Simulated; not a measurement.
**GeI2: equation of state with PBE**

GeI2:

```xyz
3
Lattice="4.1300 0.0000 0.0000 -2.0650 3.5767 0.0000 0.0000 0.0000 6.7900" Properties=species:S:1:pos:R:3 pbc="T T T"
I     2.0650    1.1922    5.0925
I     0.0000    2.3845    1.6975
Ge    0.0000    0.0000    0.0000
```

```yaml
Program: an electronic-structure code
Task: equation of state
Functional: PBE
Potentials_or_basis: built-in PAW
Cutoff: 420 eV
Density_cutoff: 1680 eV
k_mesh: 8 × 8 × 4
Occupations: fermi-dirac, width 0.05 eV
Spin: no spin polarisation
```

```yaml
Equilibrium_volume: "37.56 Å³/atom (rough: see the caveat)"
Bulk_modulus_at_fixed_shape_and_positions: 27 GPa (rough)
```

Energy against volume, from the lowest point:
```tsv
volume (Å³/atom)	energy (meV/atom)
31.427	104.55
32.096	77.38
32.765	54.62
33.433	35.85
34.102	20.71
34.771	8.86
35.439	0.00
```

All runs of the series together: 21 s on 2 threads of Arm Neoverse V1, with other jobs on the host.

Caveat: the minimum lies near or beyond the end of the volumes run; the cell was scaled at fixed shape and fractional positions, which overstates the stiffness of a crystal with free parameters, most of all of layers and chains; this functional lacks dispersion, which binds the layers, so the pressure and a relaxed spacing across them are unreliable. Spin-orbit coupling is left out, which matters for the levels of I.
